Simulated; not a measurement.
RbLuS2: levels along high-symmetry lines

```
CELL_PARAMETERS angstrom
1.99550 1.15210 7.61267
-1.99550 1.15210 7.61267
0.00000 -2.30420 7.61267
ATOMIC_POSITIONS crystal
Rb 0.00000 0.00000 0.00000
Lu 0.50000 0.50000 0.50000
S 0.23030 0.23030 0.23030
S 0.76970 0.76970 0.76970
```

Atom numbers follow the list: Rb1, Lu2, S3, S4.

The conventional cell has a = 3.991 Å, b = 3.991 Å, c = 22.838 Å, α = 90.00°, β = 90.00°, γ = 120.00°. Around Rb (atom 1) lie 6 S at 3.29 Å. Lu (atom 2) has 6 S at 2.72 Å as nearest neighbours. S (atom 3) is surrounded by 3 Lu at 2.72 Å.

The cell is a measured one (Crystallography Open Database entry 4030790); the temperature and pressure of the measurement aren't taken into account, and nothing was relaxed.

No spin–orbit coupling, which matters for the heavy atoms here.

Theory: DFT, PBE, all-electron LAPW, scalar-relativistic.

Numerical set-up: a Γ-centred 9×9×9 k mesh, Fermi–Dirac smearing of 0.01 eV, basis error target 1 meV/atom, no spin polarisation.

Points in fractions of the reciprocal vectors of this cell: Γ (0, 0, 0), T (0.5, 0.5, 0.5), H2 (0.818, 0.182, 0.5), H0 (0.5, -0.182, 0.182), L (0.5, 0, 0), S0 (0.341, -0.341, 0), S2 (0.659, 0, 0.341), F (0.5, 0, 0.5). The path joins them by straight lines in the order Γ–T–H2–H0–L–Γ–S0–S2–F; legs that retrace an earlier one aren't tabulated. Energies are in eV from the top of the valence band.

Q: Is there a gap, and where are the band edges?

A: 2.30 eV, indirect from Γ to F (0.5, 0, 0.5).

Q: List the levels between -5 and 5 eV at the symmetry points.

A: 
Γ: -3.79 (×2), -3.77, -3.75, -3.73 (×2), -3.70, -3.19, -1.67 (×2), -0.25, 0.00 (×2), 3.24, 3.69, 3.75 (×2)
T: -3.79 (×3), -3.75, -3.73 (×2), -3.70, -2.72, -1.63 (×2), -1.06, -0.09 (×2), 3.75, 3.82 (×2), 4.14
H2: -3.78, -3.75 (×2), -3.75, -3.73 (×3), -2.76, -2.43, -2.21, -1.35, -1.29, -1.26, 3.81, 4.62, 4.90
H0: -3.78, -3.75 (×2), -3.75, -3.73 (×3), -2.76, -2.43, -2.21, -1.35, -1.29, -1.26, 3.81, 4.62, 4.90
L: -3.78, -3.76, -3.75, -3.74, -3.73 (×2), -3.72, -3.27, -2.40, -1.42, -1.33, -1.22, -0.92, 2.77, 4.32
S0: -3.78, -3.75 (×3), -3.73 (×3), -2.76, -2.43, -2.22, -1.36, -1.31, -1.23, 3.83, 4.73, 4.80
S2: -3.78, -3.75 (×3), -3.73 (×3), -2.76, -2.43, -2.22, -1.36, -1.31, -1.23, 3.83, 4.73, 4.80
F: -3.77, -3.76, -3.75, -3.74, -3.73 (×2), -3.72, -3.51, -2.12, -1.64, -1.51, -0.81, -0.79, 2.30, 4.69

Kohn–Sham gaps of semilocal functionals usually fall short of measured ones.

The run behind this (4 atoms in its input) took 2.5 min of wall time on one thread (processor not recorded). Command: `dft run input.yaml --threads 1 --pin off --max-ram 3072MiB --backend cpu --events-out ev --progress --plain --runs-dir out`. The program was a development build.
